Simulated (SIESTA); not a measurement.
Crystal: InGaP2.

```xyz
4
Lattice="2.0274 1.1705 6.6343 -2.0274 1.1705 6.6343 0.0000 -2.3410 6.6343" Properties=species:S:1:pos:R:3 pbc="T T T"
In    0.0000    0.0000    9.9466
Ga    0.0000    0.0000   19.8987
P     0.0000    0.0000    7.3650
P     0.0000    0.0000   17.5231
```

The cell comes from a database or a generator and needn't be the stable form of this composition.

| Quantity | Value |
| --- | --- |
| Program | SIESTA 5.4.2 |
| Task | single point |
| Functional | PBE |
| Potentials or basis | PseudoDojo 0.4 standard (PBE files) |
| Basis | DZP (energy shift 0.003 Ry; two zetas on semicore shells) |
| Grid cutoff | 800 Ry |
| Energy shift | 0.003 Ry |
| k mesh | 8 × 8 × 8 |
| Occupations | fermi-dirac, width 0.05 eV |
| Spin | no spin polarisation |

On this cell: pressure 0.3 GPa; largest force 0.077 eV/Å; band gap on the k mesh 0.62 eV, direct.

The same run follows on a disturbed copy (atoms moved at random, drawn with an rms of 0.05 Å):

```
In Ga P
1.0
     2.02737    1.17050    6.63434
    -2.02737    1.17050    6.63434
     0.00000   -2.34101    6.63434
In Ga P
1 1 2
Direct
  0.49638 0.50616 0.49474
  0.01189 0.01292 0.96955
  0.38687 0.36804 0.36760
  0.87934 0.88857 0.87555
```

Task: What changes?

Result: The energy moves by +20.5 meV/atom; pressure 0.7 GPa; largest force 1.161 eV/Å; band gap on the k mesh 0.59 eV, direct.

Forces in eV/Å, atoms in the order of the input:
```
In   0.013  0.020  0.572
Ga   0.194 -0.505  0.749
P   -0.226  0.487 -1.029
P    0.019 -0.002 -0.292
```

Stress tensor (GPa, compression positive):
```
-0.60  0.11 -0.18
 0.11 -0.07  0.30
-0.18  0.30  2.89
```

Caveats: spin-orbit coupling is left out, which moves the levels of the heavy elements; the basis of atomic orbitals isn't converged, which shifts pressures, moduli and gaps.

A k mesh can miss the band edges.

Run times: of two timed runs behind this (PBE single point; inputs of 4 atoms), the shorter took 9.2 min of wall time and the longer 9.8 min, on one thread of Arm Neoverse V1. Launch command of the longer: `siesta InGaP2.fdf > InGaP2.out 2>&1`. The hosts were shared with other jobs, which can slow a run.
